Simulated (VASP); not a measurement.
Pb: equation of state with PBE

The system is Pb.

```
Pb
1.0
     3.48000    0.00000    0.00000
    -1.74000    3.01377    0.00000
     0.00000    0.00000    5.59000
Pb
2
Cartesian
  1.7400 1.0046 4.1925
  0.0000 2.0092 1.3975
```

This isn't the form of Pb at room conditions, which is fcc.

```json
{"Program": "VASP 6.6.1", "Task": "equation of state", "Functional": "PBE", "Potentials or basis": "VASP PAW PBE potentials, release 64 (Pb_d)", "Cutoff": "520 eV", "k mesh": "9 × 9 × 5", "Occupations": "fermi-dirac, width 0.05 eV", "Spin": "no spin polarisation", "Further INCAR settings": "ALGO = Normal; EDIFF = 1e-07; NBANDS = 21"}
```

```
Equilibrium volume                        : 32.16 Å³/atom (rough: see the caveat)
Bulk modulus at fixed shape and positions : 35 GPa (rough)
```

Energy against volume, from the lowest point:
```tsv
volume (Å³/atom)	energy (meV/atom)
27.555	95.73
28.141	68.44
28.727	46.41
29.314	29.06
29.900	15.83
30.486	6.30
31.073	0.00
```

All runs of the series together: 3.9 min on 1 thread of Intel(R) Xeon(R) Platinum 8488C (Sapphire Rapids), with other jobs on the host.

Caveat: the minimum lies near or beyond the end of the volumes run; the cell was scaled at fixed shape and fractional positions, which overstates the stiffness of a crystal with free parameters, most of all of layers and chains. Spin-orbit coupling is left out, which matters for the levels of Pb.
